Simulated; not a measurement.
The cell is a 5-atom cell of CaMg2As2 started from a crystallographic database; cell and atoms were relaxed with r2SCAN. Space group P-3m1 (No. 164), trigonal; conventional cell a = 4.347 Å, c = 7.116 Å, 23.29 Å³ an atom. Ca has 6 As at 3.08 Å; Mg has 4 As at 2.64–2.73 Å; As has 4 Mg at 2.64–2.73 Å and 3 Ca at 3.08 Å.

```xyz
5
Lattice="4.3472 0.0000 0.0000 -2.1736 3.7648 0.0000 0.0000 0.0000 7.1160" Properties=species:S:1:pos:R:3 pbc="T T T"
Ca    0.0000    0.0000    0.0000
Mg    0.0000    2.5099    4.5103
Mg    2.1736    1.2549    2.6056
As    0.0000    2.5099    1.7841
As    2.1736    1.2549    5.3318
```

3 runs of a plane-wave code on this cell differ in the functional (and in the settings that go with it). Levels are in eV from each run's valence top; v1 is the last filled band, c1 the first empty one.

Run A, mean stress +0.6 GPa (compression positive):

| point | v2 | v1 | c1 | c2 |
| --- | --- | --- | --- | --- |
| Γ | -0.13 | 0.00 | 2.26 | 2.77 |
| M | -1.71 | -1.13 | 1.83 | 3.80 |
| K | -1.96 | -1.95 | 3.07 | 4.58 |
| A | -0.59 | -0.59 | 2.84 | 3.24 |

Run B, mean stress +4.2 GPa (compression positive):

| point | v2 | v1 | c1 | c2 |
| --- | --- | --- | --- | --- |
| Γ | -0.17 | 0.00 | 8.17 | 8.36 |
| M | -2.09 | -1.38 | 7.09 | 9.46 |
| K | -2.53 | -2.53 | 8.30 | 11.03 |
| A | -0.76 | -0.76 | 8.71 | 8.90 |

Run C, mean stress +0.2 GPa (compression positive):

| point | v2 | v1 | c1 | c2 |
| --- | --- | --- | --- | --- |
| Γ | -0.15 | 0.00 | 2.42 | 2.88 |
| M | -1.79 | -1.15 | 1.91 | 3.92 |
| K | -2.04 | -2.04 | 3.13 | 4.85 |
| A | -0.61 | -0.61 | 3.01 | 3.36 |

**Question.** Match the runs to HSE06, DDH-PBE0, Hartree-Fock.

**Answer.** A is DDH-PBE0, B is Hartree-Fock, C is HSE06. In order of the gap: DDH-PBE0 1.83, HSE06 1.91, Hartree-Fock 7.09 eV.

No spin polarisation and no zero-point or thermal motion.

Spin-orbit coupling is left out.

The program warns that its thresholds are loose for a hybrid's stress.

The meshes of the hybrids are coarse, so their gaps aren't converged to the digits shown.

Time and hardware: 7 timed runs behind this (inputs of 5 atoms) took 11 s to 3.5 min of wall time each (median 38 s), on 2 threads of AMD EPYC 7R13 (Zen 3), plus one NVIDIA H100 GPU for 3 of the runs. For example: PBE band structure, 11 s on 2 threads; PBE relaxation, 13 s on 2 threads; r2SCAN relaxation, 28 s on 2 threads; HSE06 single point, 38 s on one NVIDIA H100 GPU, with 2 threads. Each time covers all that its run computed. The hosts were shared, so the times are rough. The program was a development build.
